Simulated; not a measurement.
Computed with an electronic-structure code, not measured. Plane-wave DFT: an element X is put into a periodic supercell of the crystal below and the atoms relax. X is one of the candidates, and is told by the neutral defect's formation energy over the elements (uncorrected), its moments where the run had spin, and its relaxed neighbours, eight at most.

```
cell
1.0
     4.7684    0.0000    0.0000
     0.0000    4.7684    0.0000
     0.0000    0.0000    3.2124
Sn O
2 4
Direct
  0.5000 0.5000 0.5000
  0.0000 0.0000 0.0000
  0.1937 0.8063 0.5000
  0.8063 0.1937 0.5000
  0.3063 0.3063 0.0000
  0.6937 0.6937 0.0000
```

- host atoms in supercell: 24
- functional: PBEsol
- wave cutoff: 420 eV
- k mesh: 3, 3, 3
- k shift: 0, 0, 0 mesh steps
- gaussian smearing: 0.02 eV
- start displacement: 0 angstrom
- electrons started on: no chosen atoms
- candidate elements: C, Mg, Ti, Cu, In, Pb
- found formation energy: 2.784 eV
- found largest move from host sites: 0.082 angstrom

```csv
supercell vector,supercell times a (host cell vectors),supercell times b (host cell vectors),supercell times c (host cell vectors)
A,-1,1,0
B,-1,-1,0
C,1,0,2
```

```tsv
change element	change kind	change place a (host cell vectors)	change place b (host cell vectors)	change place c (host cell vectors)
X	on Sn	-0.5	0.5	0.5
```

| found neighbour element | found neighbour distance (angstrom) |
| --- | --- |
| O | 2.113 |
| O | 2.113 |
| O | 2.148 |
| O | 2.148 |
| O | 2.148 |
| O | 2.148 |

Task: Which element is X?

Result: Pb.

Caveats: the atoms kept the symmetry of the start, so a distorted state could lie lower; the supercell is small.

Cost: 4 timed runs behind this (inputs of 6 to 24 atoms) took 1.6 to 16 s of wall time each, on 8 threads of Arm Neoverse V2. For example: PBEsol single point (24 atoms), 2.3 s; PBEsol cell relaxation (6 atoms), 4 s; PBEsol relaxation (24 atoms), 16 s. Launch command: `dft run input.yaml --threads 8 --pin off --max-ram 16384MiB --backend cpu --events-out ev --progress --plain --runs-dir out`. The times give a sense of scale, and aren't a controlled comparison. The machines were shared, and the program was a development build.
